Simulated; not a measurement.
# ZrO₂ (Fm-3m): elastic constants by finite strains

Computed with r²SCAN, all-electron LAPW, scalar-relativistic; not a measurement.

The cell comes from a PAW relaxation under the same functional.

Launched as:

```sh
dft run input.yaml --threads 2 --pin off --max-ram 5120MiB --backend cpu --events-out ev --progress --plain --runs-dir out
```

input.yaml:

```yaml
crystal:
  lattice:
    - [0.0, 2.54471969321, 2.54471969321]
    - [2.54471969321, 0.0, 2.54471969321]
    - [2.54471969321, 2.54471969321, 0.0]
  atoms:
    - { symbol: Zr, position: [0.0, 0.0, 0.0] }
    - { symbol: O, position: [0.25, 0.25, 0.25] }
    - { symbol: O, position: [0.75, 0.75, 0.75] }
kpoints:
  mp_grid: { grid: [8, 8, 8] }
scf:
  occupations: { method: fixed }
hamiltonian:
  xc: r2scan
  pseudopotentials: { kind: all_electron, lapw: { basis_error: 0.0005 } }
elastic:
  mode: relaxed_ion
  stencil: two_point
  amplitude: 0.005
```

Output (shortened where marked):

```
Warning: RAYON_NUM_THREADS=2 ignored (pool sized by the plan → 2); use --threads N
LAPW: plane waves up to 9.699 Å⁻¹, error target 5.0e-4 eV per atom; small_component_spin mean_spin; O in spheres of 1.007 Å, 8 of its electrons in bands, Dirac shells []; Zr in spheres of 1.130 Å, 30 of its electrons in bands, ...
Engine: dft, aarch64-unknown-linux-gnu
Pseudopotentials: kind: all_electron
Pseudopotential: Zr, LAPW, valence charge 30, lapw/all_electron/scalar/gaussian/Zr, Koelling and Harmon's equation, gaussian nucleus
Pseudopotential: O, LAPW, valence charge 8, lapw/all_electron/scalar/gaussian/O, Koelling and Harmon's equation, gaussian nucleus
Functional definition: r2SCAN
  parameter k0 = 0.174
  parameter k1 = 0.065
  parameter a1 = 4.9479
  exchange = r2scan_x(k0 = k0, k1 = k1, a1 = a1)
  correlation = r2scan_c
davidson cushion auto → on  (no smearing: the cushion is to keep the highest requested band from converging to the state above it; pin scf.eigensolver.cushion to override)
Crystal: 3 atoms, lattice volume = 32.957 Å³
Basis set: ecut = 358.4006072265032 eV, 531 PW (Γ), exchange–correlation at level 3
Bands: 28, of which v1, the nominal top of the filled ones, is band 23 counted from 1 (22 counted from 0)
Symmetry: 48 space group operations
Space group: Fm-3m (ITA 225), of the structure as read, at distance tolerance 3.2e-5 Å
k-points: 29 of 512
Non-local potential: Zr, projectors of the file, none
Non-local potential: O, projectors of the file, none
Initial density: superposition of atomic densities (chi_scale 0.1, normalization cell, long waves kept (reshape's long-wave potential 0.00 eV rms))
Initial wavefunctions: plane waves of lowest kinetic energy (no species holds an atomic orbital)
Functional: x = r2scan, c = r2scan; τ floored in thin density (d = 2e-4 eV/Å³)
iter 1 solved again at ethr=1.64e-2 eV; its pass at ethr=1.00e-1 eV (dr2=7.53e0 eV) is discarded
[... 157 lines left out ...]
--- Forces (eV/Å), atoms counted from 1 ---
  atom   1  Zr    -0.00000000     0.00000000     0.00000000
  atom   2  O     -0.00000000    -0.00000000    -0.00000000
  atom   3  O     -0.00000000     0.00000000    -0.00000000
  max |Σ_I F_I| component: 6.01e-17 eV/Å
--- Stress (GPa, compression-positive) ---
       -0.146185      -0.000000       0.000000
       -0.000000      -0.146185      -0.000000
        0.000000      -0.000000      -0.146185
  P = ⅓ Tr σ = -0.1462 GPa (-1.462 kbar)
--- Elastic constants: 2 strain directions × 2 members + reference (group order 48) ---
  dense FFT box of the reference and of every strained cell: 24×24×24
  strains applied: 11, 23; error gains: componentwise 1.00 (the most a stress slope's error grows in a printed constant), spectral 1.73 (1 for all six strains in a standard setting)
  C = ∂σ_k/∂η_j (tension-positive GPa; Voigt order 11 22 33 23 13 12):
       563.822    102.697    102.697      0.000      0.000     -0.000
       102.697    563.822    102.697     -0.000     -0.000      0.000
       102.697    102.697    563.822      0.000     -0.000     -0.000
         0.000      0.000     -0.000     70.266      0.000     -0.000
         0.000     -0.000     -0.000     -0.000     70.266      0.000
         0.000     -0.000      0.000     -0.000     -0.000     70.266
  reference stress σ⁰ (GPa):      0.146      0.146      0.146      0.000     -0.000     -0.000
  no Pulay correction (none for the plane-wave cutoff is built on LAPW): the batch's stresses and constants are at fixed plane waves
  C* (energy form; C + prestress term) asymmetry max|C*_kj − C*_jk| = 5.684e-14 GPa — a small one proves nothing (zero by symmetry where the batch's group is 432, −43m or m−3m); a large one is finite-difference/SCF noise where ...
  moduli (Voigt/Reuss/Hill, GPa): K = 256.41/256.41/256.41   G = 134.38/97.33/115.86   E = 302.08   ν = 0.304
  mechanically stable: yes (min eigenvalue of sym C = 70.27 GPa)
  where every solve meets its electron count the energy-path curvature estimates C_jj along a normal strain and C_jj − ¼(σ⁰_aa + σ⁰_bb) along a shear (ab), closely only under elastic.basis: deformed
  strain η (Voigt 11):  stress-route row diagonal C_11 = 563.82 GPa, energy-path curvature d²(F+E_count)/dδ²/Ω₀ = 563.79 GPa
         δ    σ_11 (GPa)             F (eV)   n_scf  n_hpsi   n_pw
    -5.000e-3      -2.7034     -102047.4244630       8   55500    531   relax 0 steps, max|allowed force component| 5.55e-17 eV/Å
     5.000e-3       2.9348     -102047.4241836       8   54928    531   relax 0 steps, max|allowed force component| 5.55e-17 eV/Å
  strain η (Voigt 23):  stress-route row diagonal C_44 = 70.27 GPa, energy-path curvature d²(F+E_count)/dδ²/Ω₀ = 70.19 GPa
         δ    σ_23 (GPa)             F (eV)   n_scf  n_hpsi   n_pw
    -5.000e-3      -0.3513     -102047.4255925       8   72196    531   relax 3 steps, max|allowed force component| 1.48e-8 eV/Å
     5.000e-3       0.3513     -102047.4255925       8   72196    531   relax 2 steps, max|allowed force component| 1.72e-7 eV/Å
```

The calculation finished and met its thresholds.

**Strained cells**

Elastic constants of a crystal by Kohn-Sham DFT: slopes of the stress over finite engineering strains of the given cell, Voigt indices, Cartesian axes as in the input; stress of each strained cell less that at rest, tension positive.

| strain component | strain | stress xx (GPa) | stress yy (GPa) | stress zz (GPa) | stress yz (GPa) | stress xz (GPa) | stress xy (GPa) | relaxation steps |
| --- | --- | --- | --- | --- | --- | --- | --- | --- |
| xx | -0.005 | -2.85 | -0.5248 | -0.5248 | 0 | 0 | 0 | 0 |
| xx | 0.005 | 2.789 | 0.5022 | 0.5022 | 0 | 0 | 0 | 0 |
| yz | -0.005 | -0.0028 | -0.0043 | -0.0043 | -0.3513 | 0 | 0 | 3 |
| yz | 0.005 | -0.0028 | -0.0043 | -0.0043 | 0.3513 | 0 | 0 | 2 |

Elastic moduli:

Hill averages of a grain aggregate, Debye temperature from the mean sound speed over directions.

```
Bulk modulus                     : 256.4 GPa
Shear modulus                    : 115.9 GPa
Young modulus                    : 302.1 GPa
Poisson ratio                    : 0.3036
Bulk over shear modulus          : 2.213
Elastic anisotropy index         : 1.903
Least young modulus              : 193.2 GPa
Largest young modulus            : 532.2 GPa
Longitudinal sound speed         : 8135 m/s
Transverse sound speed           : 4320 m/s
Elastic debye temperature        : 623.7 K
Linear compressibility (x, y, z) : 1.3, 1.3, 1.3 1/TPa
Zener ratio                      : 0.3048
Cauchy pressure                  : 32.43 GPa
```

**Elastic constants**

| Quantity | Value |
| --- | --- |
| Pressure at rest | -0.146 GPa |
| Least elastic eigenvalue | 70.27 GPa |
| Elastically stable | yes |

```
index  elastic (GPa)
   11          563.8
   12          102.7
   44          70.27
```

Limits of these numbers: this form is stable only when hot or under pressure; cold crystals distort or take another structure.

Cost: 2.5 min on 2 threads of Arm Neoverse V1 (shared host), peak memory 0.7 GiB.
